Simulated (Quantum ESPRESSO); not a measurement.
# CaF2 (P4/mmm) in Quantum ESPRESSO: single point with PBE

Aim: the single point of CaF2 with PBE.

Everything below comes from runs of Quantum ESPRESSO 7.5. Logs are shortened: lines on timing, memory, paths and dates and some standing lists are left out, and cuts for length are marked.

### Step 1. The crystal as given

Symmetry: P4/mmm, No. 123, tetragonal system. Conventional cell: a = 3.750 Å, b = 3.750 Å, c = 3.023 Å, α = 90.00°, β = 90.00°, γ = 90.00°. Ca (site symmetry 4/mmm) has 8 F at 2.41 Å as nearest neighbours. F (site symmetry mmm) has 4 Ca at 2.41 Å and 4 F at 2.65 Å as nearest neighbours.

The cell comes from a database or a generator and needn't be the stable form of this composition.

### Step 2. Single point, PBE

Input file run.py:

```python
import numpy as np
from ase.calculators.espresso import Espresso, EspressoProfile
import spglib
from ase import Atoms
from ase.io import read

atoms = read('CaF2.cif')
cell, pos, num = spglib.standardize_cell((atoms.cell[:], atoms.get_scaled_positions(), atoms.numbers), to_primitive=True, symprec=1e-4)
atoms = Atoms(numbers=num, cell=cell, scaled_positions=pos, pbc=True)

input_data = {
    'control': {'calculation': 'scf', 'prefix': 'pwscf', 'outdir': './tmp', 'tprnfor': True, 'tstress': True, 'disk_io': 'nowf'},
    'system': {'ecutwfc': 55.0, 'ecutrho': 440.0, 'nbnd': 19, 'occupations': 'smearing', 'smearing': 'fd', 'degauss': 0.00367493},
    'electrons': {'conv_thr': 6e-10, 'electron_maxstep': 120, 'mixing_beta': 0.5},
}
pseudopotentials = {'Ca': 'Ca_pbe_v1.uspp.F.UPF', 'F': 'f_pbe_v1.4.uspp.F.UPF'}
profile = EspressoProfile(command='pw.x', pseudo_dir='pseudo')
dft = Espresso(profile=profile, input_data=input_data, pseudopotentials=pseudopotentials, kpts=(7, 7, 9), koffset=(0, 0, 0))
atoms.calc = dft

print(f'energy {atoms.get_potential_energy():.8f} eV')
print('forces (eV/A)')
print(np.round(atoms.get_forces(), 6))
print('stress (eV/A^3, Voigt)')
print(np.round(atoms.get_stress(), 8))
print(f'Fermi level {dft.get_fermi_level():.4f} eV')
```

Input file CaF2.cif:

```cif
data_CaF2
_cell_length_a 3.74957300
_cell_length_b 3.74957300
_cell_length_c 3.02289400
_cell_angle_alpha 90.00000000
_cell_angle_beta 90.00000000
_cell_angle_gamma 90.00000000
_space_group_name_H-M_alt 'P4/mmm'
_space_group_name_Hall '-P 4 2'
_space_group_IT_number 123
loop_
_space_group_symop_operation_xyz
'x,y,z'
'-x,-y,-z'
'-y,x,z'
'y,-x,-z'
'-x,-y,z'
'x,y,-z'
'y,-x,z'
'-y,x,-z'
'x,-y,-z'
'-x,y,z'
'-y,-x,-z'
'y,x,z'
'-x,y,-z'
'x,-y,z'
'y,x,-z'
'-y,-x,z'
loop_
_atom_site_label
_atom_site_type_symbol
_atom_site_symmetry_multiplicity
_atom_site_Wyckoff_symbol
_atom_site_fract_x
_atom_site_fract_y
_atom_site_fract_z
_atom_site_occupancy
Ca1 Ca 1 b 0.0000000000 0.0000000000 0.5000000000 1
F1 F 2 f 0.5000000000 0.0000000000 0.0000000000 1
```

Potentials or basis: SSSP 1.3 efficiency PBE.

The run is started by

```
> OMP_NUM_THREADS=1 python run.py
```

What it wrote:

```text
energy -2349.11575377 eV
forces (eV/A)
[[0. 0. 0.]
 [0. 0. 0.]
 [0. 0. 0.]]
stress (eV/A^3, Voigt)
[ 0.00132215  0.00132215  0.0021136  -0.         -0.         -0.        ]
Fermi level 6.3654 eV
```

espresso.pwi:

```text
&CONTROL
   calculation      = 'scf'
   tstress          = .true.
   tprnfor          = .true.
   outdir           = './tmp'
   prefix           = 'pwscf'
   disk_io          = 'nowf'
   pseudo_dir       = 'pseudo'
/
&SYSTEM
   nbnd             = 19
   ecutwfc          = 55.0
   ecutrho          = 440.0
   occupations      = 'smearing'
   degauss          = 0.00367493
   smearing         = 'fd'
   ntyp             = 2
   nat              = 3
   ibrav            = 0
/
&ELECTRONS
   electron_maxstep = 120
   conv_thr         = 6e-10
   mixing_beta      = 0.5
/
&IONS
/
&CELL
/
&FCP
/
&RISM
/
ATOMIC_SPECIES
Ca 40.078 Ca_pbe_v1.uspp.F.UPF
F 18.998403163 f_pbe_v1.4.uspp.F.UPF

K_POINTS automatic
7 7 9  0 0 0

CELL_PARAMETERS angstrom
3.74957300000000 0.00000000000000 0.00000000000000
0.00000000000000 3.74957300000000 0.00000000000000
0.00000000000000 0.00000000000000 3.02289400000000

ATOMIC_POSITIONS angstrom
Ca 0.0000000000 0.0000000000 1.5114470000  
F 1.8747865000 0.0000000000 0.0000000000  
F 0.0000000000 1.8747865000 0.0000000000
```

espresso.pwo:

```text
This program is part of the open-source Quantum ESPRESSO suite
     for quantum simulation of materials; please cite
         "P. Giannozzi et al., J. Phys.:Condens. Matter 21 395502 (2009);
         "P. Giannozzi et al., J. Phys.:Condens. Matter 29 465901 (2017);
         "P. Giannozzi et al., J. Chem. Phys. 152 154105 (2020);
     in publications or presentations arising from this work. More details at

Warning: card &CELL ignored
Warning: card &FCP ignored
Warning: card &RISM ignored

     Message from routine setup:
     using ibrav=0 with symmetry is DISCOURAGED, use correct ibrav instead

     G-vector sticks info
     --------------------
     sticks:   dense  smooth     PW     G-vecs:    dense   smooth      PW
     Sum        1757     877    261                44771    15831    2595

     Using Slab Decomposition

     bravais-lattice index     =            0
     lattice parameter (alat)  =       7.0857  a.u.
     unit-cell volume          =     286.8026 (a.u.)^3
     number of atoms/cell      =            3
     number of atomic types    =            2
     number of electrons       =        24.00
     number of Kohn-Sham states=           19
     kinetic-energy cutoff     =      55.0000  Ry
     charge density cutoff     =     440.0000  Ry
     scf convergence threshold =      6.0E-10
     mixing beta               =       0.5000
     number of iterations used =            8  plain     mixing
     Exchange-correlation=  SLA  PW   PBX  PBC
                           (   1   4   3   4   0   0   0)

     celldm(1)=   7.085666  celldm(2)=   0.000000  celldm(3)=   0.000000
     celldm(4)=   0.000000  celldm(5)=   0.000000  celldm(6)=   0.000000

     crystal axes: (cart. coord. in units of alat)
               a(1) = (   1.000000   0.000000   0.000000 )
               a(2) = (   0.000000   1.000000   0.000000 )
               a(3) = (   0.000000   0.000000   0.806197 )

     reciprocal axes: (cart. coord. in units 2 pi/alat)
               b(1) = (  1.000000  0.000000  0.000000 )
               b(2) = (  0.000000  1.000000  0.000000 )
               b(3) = (  0.000000  0.000000  1.240392 )

     PseudoPot. # 1 for Ca read from file:
     Ca_pbe_v1.uspp.F.UPF
     Pseudo is Ultrasoft + core correction, Zval = 10.0
     Generated by new atomic code, or converted to UPF format
     Using radial grid of  845 points,  6 beta functions with:
                l(1) =   0
                l(2) =   0
                l(3) =   1
                l(4) =   1
                l(5) =   2
                l(6) =   2
     Q(r) pseudized with  8 coefficients,  rinner =    1.500   1.500   1.500
                                                       1.500   1.500

     PseudoPot. # 2 for F  read from file:
     f_pbe_v1.4.uspp.F.UPF
     Pseudo is Ultrasoft, Zval =  7.0
     Generated by new atomic code, or converted to UPF format
     Using radial grid of  799 points,  4 beta functions with:
                l(1) =   0
                l(2) =   0
                l(3) =   1
                l(4) =   1
     Q(r) pseudized with  8 coefficients,  rinner =    0.950   0.950   0.950

     atomic species   valence    mass     pseudopotential
     Ca               10.00    40.07800     Ca( 1.00)
     F                 7.00    18.99840     F ( 1.00)

     16 Sym. Ops., with inversion, found

   Cartesian axes

     site n.     atom                  positions (alat units)
         1        Ca     tau(   1) = (   0.0000000   0.0000000   0.4030984  )
         2        F      tau(   2) = (   0.5000000   0.0000000   0.0000000  )
         3        F      tau(   3) = (   0.0000000   0.5000000   0.0000000  )

     number of k points=    50  Fermi-Dirac smearing, width (Ry)=  0.0037
                       cart. coord. in units 2pi/alat
        k(    1) = (   0.0000000   0.0000000   0.0000000), wk =   0.0045351
        k(    2) = (   0.0000000   0.0000000   0.1378213), wk =   0.0090703
        k(    3) = (   0.0000000   0.0000000   0.2756426), wk =   0.0090703
        k(    4) = (   0.0000000   0.0000000   0.4134639), wk =   0.0090703
        k(    5) = (   0.0000000   0.0000000   0.5512853), wk =   0.0090703
        k(    6) = (   0.0000000   0.1428571   0.0000000), wk =   0.0181406
[... 42 lines left out ...]
        k(   49) = (   0.4285714   0.4285714   0.4134639), wk =   0.0362812
        k(   50) = (   0.4285714   0.4285714   0.5512853), wk =   0.0362812

     Dense  grid:    44771 G-vectors     FFT dimensions: (  48,  48,  40)

     Smooth grid:    15831 G-vectors     FFT dimensions: (  36,  36,  27)

     Check: negative core charge=   -0.000002

     Initial potential from superposition of free atoms

     starting charge      23.9945, renormalised to      24.0000
     Starting wfcs are   18 randomized atomic wfcs +    1 random wfcs

     Self-consistent Calculation

     iteration #  1     ecut=    55.00 Ry     beta= 0.50
     Davidson diagonalization with overlap
     ethr =  1.00E-02,  avg # of iterations =  4.5

     total energy              =    -172.54812150 Ry
     estimated scf accuracy    <       0.34232081 Ry

     iteration #  2     ecut=    55.00 Ry     beta= 0.50
     Davidson diagonalization with overlap
     ethr =  1.43E-03,  avg # of iterations =  2.0

     total energy              =    -172.64003346 Ry
     estimated scf accuracy    <       0.08278276 Ry

     iteration #  3     ecut=    55.00 Ry     beta= 0.50
     Davidson diagonalization with overlap
     ethr =  3.45E-04,  avg # of iterations =  2.1

     total energy              =    -172.65647809 Ry
     estimated scf accuracy    <       0.00440646 Ry

     iteration #  4     ecut=    55.00 Ry     beta= 0.50
     Davidson diagonalization with overlap
     ethr =  1.84E-05,  avg # of iterations =  2.5

     total energy              =    -172.65682606 Ry
     estimated scf accuracy    <       0.00003412 Ry

     iteration #  5     ecut=    55.00 Ry     beta= 0.50
     Davidson diagonalization with overlap
     ethr =  1.42E-07,  avg # of iterations =  3.0
[... 8 lines left out ...]
     total energy              =    -172.65683825 Ry
     estimated scf accuracy    <       0.00000084 Ry

     iteration #  7     ecut=    55.00 Ry     beta= 0.50
     Davidson diagonalization with overlap
     ethr =  3.52E-09,  avg # of iterations =  1.8

     total energy              =    -172.65683843 Ry
     estimated scf accuracy    <       0.00000001 Ry

     iteration #  8     ecut=    55.00 Ry     beta= 0.50
     Davidson diagonalization with overlap
     ethr =  4.74E-11,  avg # of iterations =  2.0

     total energy              =    -172.65683843 Ry
     estimated scf accuracy    <          1.3E-09 Ry

     iteration #  9     ecut=    55.00 Ry     beta= 0.50
     Davidson diagonalization with overlap
     ethr =  5.41E-12,  avg # of iterations =  2.0

     End of self-consistent calculation

          k = 0.0000 0.0000 0.0000 (  1977 PWs)   bands (ev):

   -33.8431 -16.8338 -16.1974 -14.7806 -14.7806 -14.5256   1.3857   1.3857
     2.2649   2.6441   3.1208   3.1208   8.8662  10.1983  11.3068  11.9832
    12.7394  12.7394  19.1674

          k = 0.0000 0.0000 0.1378 (  1973 PWs)   bands (ev):

   -33.8299 -16.9155 -16.1809 -14.7646 -14.7646 -14.4956   1.3130   1.3130
     2.0142   2.4493   3.1204   3.1204   9.2274  10.5958  11.5485  12.0395
    12.8185  12.8185  19.2607

          k = 0.0000 0.0000 0.2756 (  2001 PWs)   bands (ev):

   -33.7963 -17.1174 -16.1390 -14.7238 -14.7238 -14.4208   1.1251   1.1251
     1.4479   1.9948   3.1288   3.1288  10.1710  11.6750  12.1188  12.1868
    13.0201  13.0201  19.4348

          k = 0.0000 0.0000 0.4135 (  2002 PWs)   bands (ev):

   -33.7577 -17.3393 -16.0905 -14.6768 -14.6768 -14.3369   0.8863   0.9079
     0.9079   1.5301   3.1504   3.1504  11.3226  12.3640  12.7100  13.2541
    13.2541  13.2630  19.1725

          k = 0.0000 0.0000 0.5513 (  1970 PWs)   bands (ev):

   -33.7323 -17.4803 -16.0585 -14.6457 -14.6457 -14.2822   0.5530   0.7656
     0.7656   1.2499   3.1696   3.1696  12.1515  12.4858  13.0696  13.4113
    13.4113  15.1575  17.4346
[... 249 lines left out ...]
   -33.8038 -17.0339 -17.0067 -14.5952 -14.1540 -14.1535   0.2167   0.8615
     2.0610   2.0690   2.6034   3.5833  11.0284  11.3268  13.0618  13.2513
    13.5627  15.5047  16.5747

          k = 0.4286 0.4286 0.2756 (  1966 PWs)   bands (ev):

   -33.7731 -16.8812 -16.8402 -14.8457 -14.3265 -14.3114   0.5164   1.0258
     1.8815   1.8829   2.6758   3.6078  10.9839  11.7934  12.4836  12.5336
    13.2884  16.3017  17.4682

          k = 0.4286 0.4286 0.4135 (  1961 PWs)   bands (ev):

   -33.7379 -16.6848 -16.6154 -15.0915 -14.5590 -14.5423   0.8407   1.2264
     1.6881   1.6985   2.7462   3.6360  10.5782  11.9331  11.9543  12.7953
    12.9938  17.0991  18.2217

          k = 0.4286 0.4286 0.5513 (  1964 PWs)   bands (ev):

   -33.7147 -16.5406 -16.4345 -15.2137 -14.7456 -14.7419   1.0517   1.3674
     1.5581   1.5893   2.7889   3.6546  10.3012  11.6079  11.6577  12.8008
    13.5045  17.7655  18.8741

     the Fermi energy is     6.3654 ev

!    total energy              =    -172.65683843 Ry
     estimated scf accuracy    <          2.6E-11 Ry
     smearing contrib. (-TS)   =       0.00000000 Ry
     internal energy E=F+TS    =    -172.65683843 Ry

     The total energy is F=E-TS. E is the sum of the following terms:
     one-electron contribution =     -73.23626850 Ry
     hartree contribution      =      48.43949520 Ry
     xc contribution           =     -30.81916945 Ry
     ewald contribution        =    -117.04089569 Ry

     convergence has been achieved in   9 iterations

     Forces acting on atoms (cartesian axes, Ry/au):

     atom    1 type  1   force =     0.00000000    0.00000000    0.00000000
     atom    2 type  2   force =     0.00000000    0.00000000    0.00000000
     atom    3 type  2   force =     0.00000000    0.00000000    0.00000000

     Total force =     0.000000     Total SCF correction =     0.000000

     Computing stress (Cartesian axis) and pressure

          total   stress  (Ry/bohr**3)                   (kbar)     P=       -2.54
  -0.00001440   0.00000000   0.00000000           -2.12        0.00        0.00
   0.00000000  -0.00001440   0.00000000            0.00       -2.12        0.00
   0.00000000   0.00000000  -0.00002302            0.00        0.00       -3.39

=------------------------------------------------------------------------------=
   JOB DONE.
=------------------------------------------------------------------------------=
```

It took 30 s on 1 thread of Arm Neoverse V1, shared host; peak memory 0.22 GiB.

What came out:

```yaml
Free_energy: -2349.1160 eV
Pressure: -0.3 GPa
Band_gap_on_the_k_mesh: 5.21 eV, indirect (least direct gap 5.75 eV)
```

Levels at points of the mesh, in eV from the valence-band top:
```csv
k point,band 9,band 10,band 11,band 12,band 13,band 14,band 15,band 16
"(0.00, 0.00, 0.00)",-1.39,-1.01,-0.53,-0.53,5.21,6.54,7.65,8.33
```

Caveat: an odd mesh through Γ misses points on the zone boundary, where band edges often lie.
